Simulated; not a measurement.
# In2Pt (Damiaoite) (P1): single point with PBEsol+D4

Aim: the single point of In2Pt (Damiaoite) with PBEsol+D4.

All numbers are computed with an electronic-structure code; they aren't measurements. Logs are shortened: lines on timing, memory, paths and dates and some standing lists are left out, and cuts for length are marked.

**1. The cell of the first run**

The typed cell holds 3 atoms: a = 4.500 Å, b = 4.500 Å, c = 4.500 Å, α = 60.00°, β = 60.00°, γ = 60.00°.

**2. Single point, PBEsol+D4, spin-orbit coupling, no magnetisation (atoms moved at random, drawn with an rms of 0.05 Å)**

The input, input.yaml:

```yaml
crystal:
  lattice:
    - [0.0, 3.182, 3.182]
    - [3.182, 0.0, 3.182]
    - [3.182, 3.182, 0.0]
  atoms:
    - { symbol: Pt, position: [8.1e-05, -0.014281, 0.010221] }
    - { symbol: In, position: [0.748605, 0.749034, 0.748448] }
    - { symbol: In, position: [0.232428, 0.25817, 0.250892] }
hamiltonian:
  xc: pbesol
  pseudopotentials: { kind: paw_fr }
  dispersion: d4
magnetization:
  noncollinear: true
  spin_orbit: true
kpoints:
  mp_grid: { grid: [5, 5, 5] }
scf:
  occupations: { method: tetrahedron }
output:
  forces: true
  stress: true
```

Potentials or basis: built-in PAW.

The run is started by

```console
$ dft run input.yaml --threads 2 --pin off --max-ram 5632MiB --backend cpu --events-out ev --progress --plain --runs-dir out
```

The program printed:

```text
Warning: output.forces, output.stress, relax.cell or npt_langevin: where a Kohn–Sham band that disperses or a degenerate level is filled in part under the method tetrahedron, the forces or the stress that this run publishes need not agree with its energy (scf.occupations.method in the input reference, under Limitations); prefer a smearing scheme for the forces or the stress
Warning: RAYON_NUM_THREADS=2 ignored (pool sized by the plan → 2); use --threads N
Engine: dft, x86_64-unknown-linux-gnu
Pseudopotentials: kind: paw_fr
Pseudopotential: Pt, paw_fr, valence charge 18, recommended cutoff 420 eV (normal), Pt.paw#standard-fr
Pseudopotential: In, paw_fr, valence charge 13, recommended cutoff 420 eV (normal), In.paw#standard-fr
Functional definition: PBEsol
  exchange = pbesol_x
  correlation = pbesol_c
non-collinear run that drives no moment, with spin-orbit: no starting moment large enough to seed its density (crystal.atoms[].spin), no starting occupations that ask for one, no magnetisation constraint and no magnetic field, so the semilocal B_xc is pinned to zero
Crystal: 3 atoms, lattice volume = 64.436 Å³
Basis set: ecut = 420 eV, 1243 PW (Γ), exchange–correlation on 64×64×64 points (8 copies of the dense FFT grid, shifted against one another)
Bands: 54, of which v1, the nominal top of the filled ones, is band 44 counted from 1 (43 counted from 0)
Symmetry: 1 space group operations + 1 with time reversal
Magnetic group: BNS 1.2 (UNI 2), of the structure as read, at distance tolerance 4.0e-5 Å
k-points: 63 of 125 (time reversal used)
Projection manifold: j_resolved (fully-relativistic pseudo-atomic orbitals)
Non-local potential: Pt, projectors of the file, l = 0: 3, l = 1: 4, l = 2: 4, l = 3: 2
Non-local potential: In, projectors of the file, l = 0: 2, l = 1: 4, l = 2: 4, l = 3: 4
PAW form: soft (Blöchl's): semilocal exchange-correlation on the pseudo side does not see the compensation charge
PAW frozen core: Pt, regenerated for the run's functional, and the local potential with it (the file was generated under x = pbe(κ = 0.804, μ = 0.2195149727645171), c = pbe(β = 0.06672455060314922))
PAW frozen core: In, regenerated for the run's functional, and the local potential with it (the file was generated under x = pbe(κ = 0.804, μ = 0.2195149727645171), c = pbe(β = 0.06672455060314922))
PAW one-centre angular grid: Pt, 590 points (default); XC on 64 Gauss nodes
[... 17 lines left out ...]
SCF converged after 9 iterations
Stability not checked: this state was not tested for a lower state beside it, because cold or Methfessel-Paxton smearing, or corrected tetrahedra, fill the levels in a way that the test cannot read (fill_not_monotonic; see scf.lower_state_search)
Magnetization: |M| = 0.0000 μB,  M = (+0.0000, +0.0000, +0.0000) μB
Absolute magnetization: 0.0000 μB (∫|m|)
  site 0: m = (+0.0000, +0.0000, +0.0000) μB, |m| = 0.0000 μB  (R = 1.10 Å)
  site 1: m = (+0.0000, +0.0000, +0.0000) μB, |m| = 0.0000 μB  (R = 1.12 Å)
  site 2: m = (+0.0000, +0.0000, +0.0000) μB, |m| = 0.0000 μB  (R = 1.10 Å)
Free energy (F): -23474.541979 eV
Harris-Foulkes:  -23474.541979 eV  (|F-HF|=6.20e-9)
Internal energy: -23474.541919 eV  (E = F + TS)
E sigma→0 (E₀):  -23474.541979 eV
Entropy (-TS):   -0.000060 eV (-0.020 meV/atom)
Fermi energy:    13.451941 eV
--- Per-component energies (eV) ---
  E_band       = -274.058597
  E_kinetic    = 1128.366773
  E_local      = -4324.572989  (includes V_loc(G=0)·N_el)
  E_nonlocal   = 927.716392
  E_hartree    = 1696.913774
  E_xc         = -689.129638
  E_vxc        = -504.661935  (∫ρ·V_xc dr)
  E_paw        = -17515.772358  (= ΣΔE_a)
  E_vpaw       = -894.740612  (= ΣTr[D̂ρ^β])
  E_aug_tail   = 0.000200  (compensation charges beyond the density's cutoff)
  E_ewald      = -4698.002550
  E_disp       = -0.831869  (pairwise vdW)
  E_core_change = 0.770346  (= ΣΔE_core)
  E_smearing   = -0.000060  (= −TS)
  E_closure    = 0.000000  (closes the sum)
  Σ components = -23474.541979   (vs F -23474.541979, Δ=0.00e0)
--- Forces (eV/Å), atoms counted from 1 ---
  atom   1  Pt     0.18215937    -0.50740816     0.26403327
  atom   2  In     0.07317496     0.08209151    -0.18310727
  atom   3  In    -0.25533124     0.42530700    -0.08092224
  max |Σ_I F_I| component: 9.66e-6 eV/Å
--- Stress (GPa, compression-positive) ---
       -1.466067       0.273587       0.890440
        0.273587      -1.603732      -0.846922
        0.890440      -0.846922      -1.493549
  P = ⅓ Tr σ = -1.5211 GPa (-15.211 kbar)
--- Band table (eV; the first three rows and the last of 63) ---
  k-point 0: bands = ["-84.7838", "-84.7838", "-50.1571", "-50.1571", "-35.1532", "-35.1532", "-35.1394", "-35.1394", "-1.4953", "-1.4953", "-1.4944", "-1.4944", "-1.3836", "-1.3836", "-1.3818", "-1.3818", "-0.7225", "-0.7225", "-0.6077", "-0.6077", "-0.6056", "-0.6056", "-0.3553", "-0.3553", "-0.2716", "-0.2716", "-0.2712", "-0.2712", "3.4767", "3.4767", "8.8247", "8.8247", "8.8769", "8.8769", "9.4213", "9.4213", "10.6885", "10.6885", "10.7103", "10.7103", "14.4893", "14.4893", "17.0594", "17.0594", "17.8345", "17.8345", "17.9114", "17.9114", "17.9240", "17.9240", "18.6247", "18.6247", "18.7417", "18.7417"]
  k-point 1: bands = ["-84.7838", "-84.7838", "-50.1571", "-50.1571", "-35.1534", "-35.1533", "-35.1396", "-35.1395", "-1.4620", "-1.4600", "-1.4543", "-1.4535", "-1.3874", "-1.3869", "-1.3725", "-1.3720", "-0.6959", "-0.6944", "-0.6015", "-0.6003", "-0.5979", "-0.5970", "-0.3825", "-0.3818", "-0.3362", "-0.3352", "-0.3283", "-0.3276", "3.9818", "3.9835", "8.4679", "8.4932", "8.9551", "8.9680", "9.4969", "9.5259", "10.4901", "10.5001", "10.7059", "10.7188", "13.4647", "13.4784", "15.6396", "15.6606", "15.9913", "16.0664", "16.6046", "16.6102", "18.1777", "18.3024", "18.6123", "18.6997", "18.8138", "18.8442"]
  k-point 2: bands = ["-84.7838", "-84.7838", "-50.1571", "-50.1571", "-35.1537", "-35.1536", "-35.1398", "-35.1398", "-1.4080", "-1.4056", "-1.3969", "-1.3940", "-1.3639", "-1.3625", "-1.3584", "-1.3563", "-0.6180", "-0.6124", "-0.5713", "-0.5652", "-0.5619", "-0.5570", "-0.4929", "-0.4883", "-0.4594", "-0.4554", "-0.4453", "-0.4420", "5.3187", "5.3216", "7.5052", "7.5132", "9.0718", "9.0795", "9.8018", "9.8307", "10.0571", "10.0951", "10.8628", "10.8723", "11.0815", "11.0900", "14.6720", "14.6836", "15.4401", "15.4415", "16.4268", "16.4425", "17.1980", "17.2259", "18.2378", "18.2408", "18.4948", "18.5016"]
  k-point 62: bands = ["-84.7838", "-84.7838", "-50.1571", "-50.1571", "-35.1535", "-35.1534", "-35.1402", "-35.1402", "-1.4241", "-1.4201", "-1.3943", "-1.3922", "-1.3678", "-1.3603", "-1.3520", "-1.3459", "-0.6116", "-0.6100", "-0.5863", "-0.5821", "-0.5399", "-0.5352", "-0.5176", "-0.5084", "-0.4498", "-0.4468", "-0.4413", "-0.4377", "6.1192", "6.1229", "7.4606", "7.4707", "9.0183", "9.0232", "9.7054", "9.7483", "9.9221", "9.9416", "10.6108", "10.6810", "10.9737", "11.0141", "12.4990", "12.5282", "14.1372", "14.1562", "16.2974", "16.3151", "18.5990", "18.6602", "19.4277", "19.4925", "20.6692", "20.6864"]
```

Wall time 14 s (2 threads of AMD EPYC 9R14 (Zen 4), shared host); peak memory 0.84 GiB.

What came out:

- Free energy: -23474.5420 eV
- Pressure: -1.5 GPa
- Largest force: 0.600 eV/Å
- Band gap on the k mesh: none (metal or under the smearing width)

Forces in eV/Å, atoms in the order of the input:
```
Pt   0.182 -0.507  0.264
In   0.073  0.082 -0.183
In  -0.255  0.425 -0.081
```

Stress tensor (GPa, compression positive):
```
-1.47  0.27  0.89
 0.27 -1.60 -0.85
 0.89 -0.85 -1.49
```

Caveat: pairwise dispersion overbinds metals, which lowers pressure and volume; the PAW data sets come from PBE, with cores solved anew for the run's functional, which leaves a small shift of forces and pressure; with tetrahedron occupations forces and stress needn't match the slope of the energy.
